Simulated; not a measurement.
How much do the gradients of AlP with Eu replacing Al depend on the method?

Cell: a supercell of AlP (zinc blende type, F-43m) built from an entry of the Crystallography Open Database (COD), with the ions relaxed around the defect (PBE).

Space group F-43m (No. 216); a = 16.3530 Å.

```
site  Wyckoff  site symmetry       x       y       z
  Eu       4a           -43m  0.0000  0.0000  0.0000
 Al2      48h            ..m  0.1682  0.9995  0.1682
 Al5      16e            .3m  0.3331  0.8331  0.1669
 Al9      16e            .3m  0.6664  0.6664  0.3336
Al15      24f           2.mm  0.5000  0.6669  0.5000
 P28      16e            .3m  0.0944  0.9056  0.0944
 P29      24g           2.mm  0.2500  0.9169  0.2500
 P33      48h            ..m  0.5834  0.7502  0.4166
 P41      16e            .3m  0.4166  0.5834  0.4166
 P54       4c           -43m  0.7500  0.2500  0.7500
```

One atom of each set is listed; the run and its k-mesh use a cell of 54 atoms with edges of 11.56, 11.56, 11.56 Å.

First run. Method: Kohn–Sham DFT, PBE, plane waves and PAW, scalar-relativistic, collinear spin, 420 eV cutoff, Γ-centred 2×2×2 k-points, Fermi–Dirac smearing 0.01 eV, cell charge -1. Start moments as typed (μB): 7 on each Eu, none on the rest.

```tsv
site	V_zz (10²¹ V/m²)	η	m (μB)
Eu	0.00	–	6.54
Al2	0.73	0.65	0.00
Al5	0.15	0.00	0.00
Al9	0.10	0.00	0.00
Al15	-0.068	0.72	0.00
P28	-6.37	0.00	-0.01
P29	-1.71	0.12	0.00
P33	0.11	0.86	0.00
P41	-0.091	0.00	0.00
```

Second run. The same atoms and settings, except that the functional is r2SCAN and the cutoff is 500 eV.

**Question.** Given the first result, estimate the second.

**Answer.** 

| site | V_zz | η | change of V_zz | m (μB) |
| --- | --- | --- | --- | --- |
| Eu | 0.00 | – | 0.00 | 6.62 |
| Al2 | 0.74 | 0.65 | +0.01 | 0.00 |
| Al5 | 0.16 | 0.00 | +0.01 | 0.00 |
| Al9 | 0.10 | 0.00 | 0.00 | 0.00 |
| Al15 | -0.066 | 0.82 | 0.00 | 0.00 |
| P28 | -6.41 | 0.00 | -0.04 | -0.01 |
| P29 | -1.74 | 0.11 | -0.03 | 0.00 |
| P33 | -0.13 | 0.95 | – | 0.00 |
| P41 | -0.100 | 0.00 | -0.01 | 0.00 |

The largest change of V_zz along a kept axis is on P28, from -6.37 to -6.41. In per cent, |V_zz| changes by +1 on P (all sites that start above 2). On P33 the largest principal value lies along another axis in the second run, so the two V_zz can't be compared directly. Other sites without a gradient aren't listed.

The defect repeats with the cell of 54 atoms, so it feels its images: sites between two images don't show the values beside a lone defect, and zeros or small values of η there can come from the images' arrangement. The relaxation keeps the site symmetry -43m of the start, so the impurity can't leave its site; a distortion that would localise the partly filled state isn't explored. A uniform background compensates the cell's charge. The defect cell has no gap above 0.1 eV on its mesh, so the values can hang on the smearing and the k-mesh. Without spin–orbit coupling the gradients at and beside Eu can be off by some per cent, at some sites by more.
For the second run: The program didn't check the stability of this electronic state in full, so a lower one may lie near. With these PAW files V_zz is typically within 2 to 3 % of all-electron values, but misses above 10 % occur on Al.

Cost: of two timed runs behind this (inputs of 54 atoms), the shorter took 1.8 min of wall time and the longer 5.2 min, on 4 threads of Arm Neoverse V2. Launch command: `dft run input.yaml --threads 4 --pin off --max-ram 8192MiB --backend cpu --events-out ev --progress --plain --runs-dir out`. The hosts were shared, so the times are rough. The program was a development build.
